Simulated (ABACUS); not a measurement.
# CaGaSiH: single point with PBE

The system is CaGaSiH.

```
Ga Ca Si H
1.0
     4.09110    0.00000    0.00000
    -2.04555    3.54300    0.00000
     0.00000    0.00000    4.76280
Ga Ca Si H
1 1 1 1
Direct
  0.00714 0.00412 0.55962
  0.34260 0.67397 0.99600
  0.65868 0.33559 0.43000
  0.00047 0.00640 0.91890
```

The cell isn't the ideal one: atoms moved at random, drawn with an rms of 0.05 Å.

| Item | Value |
| --- | --- |
| Program | ABACUS 3.10.1 |
| Task | single point |
| Functional | PBE |
| Potentials or basis | PseudoDojo NC SR 0.4.1 PBE standard |
| Cutoff | 1102 eV |
| Density cutoff | 4408 eV |
| Basis | plane waves |
| k mesh | 8 × 8 × 6 |
| Occupations | fermi-dirac, width 0.05 eV |
| Spin | no spin polarisation |
| Radial cutoff of the potentials (pseudo_rcut) | 10 bohr |
| SCF threshold on the density | 1e-08 |
| Max SCF steps | 100 |
| Eigensolver | dav |
| Mixing | broyden |
| Mixing share | 0.7 |
| Symmetry key | 1 |
| Bands | 18 |

```json
{
  "Pressure": "0.4 GPa",
  "Largest force": "0.574 eV/Å",
  "Band gap on the k mesh": "0.31 eV, indirect (least direct gap 1.30 eV)"
}
```

Forces in eV/Å, atoms in the order of the input:
```
Ga  -0.492 -0.072 -0.288
Ca  -0.067 -0.025  0.052
Si   0.541  0.106  0.009
H    0.017 -0.009  0.227
```

Stress tensor (GPa, compression positive):
```
 0.37  0.72 -0.50
 0.72  0.00 -0.14
-0.50 -0.14  0.70
```

Levels at points of the mesh, in eV from the valence-band top:
```
           k point  band 12  band 13  band 14  band 15  band 16  band 17
(0.00, 0.00, 0.00)    -2.19    -0.87    -0.61     1.14     2.76     3.14
(0.50, 0.00, 0.00)    -3.48    -1.88    -0.97     0.33     1.40     2.37
(0.00, 0.50, 0.00)    -3.51    -1.93    -1.04     0.33     1.50     2.40
(0.50, 0.50, 0.00)    -3.51    -1.97    -1.07     0.31     1.54     2.44
(0.00, 0.00, 0.50)    -0.34    -0.05     0.00     1.36     1.51     1.54
(0.50, 0.00, 0.50)    -4.97    -2.21    -2.09     1.30     2.62     3.65
(0.00, 0.50, 0.50)    -4.95    -2.18    -2.11     1.19     2.56     3.61
(0.50, 0.50, 0.50)    -4.92    -2.17    -2.15     1.14     2.55     3.60
```

Wall time 78 s on 4 MPI ranks on AMD EPYC 9B14 (Zen 4) (shared host), peak memory 0.68 GiB a rank.

A k mesh can miss the band edges.
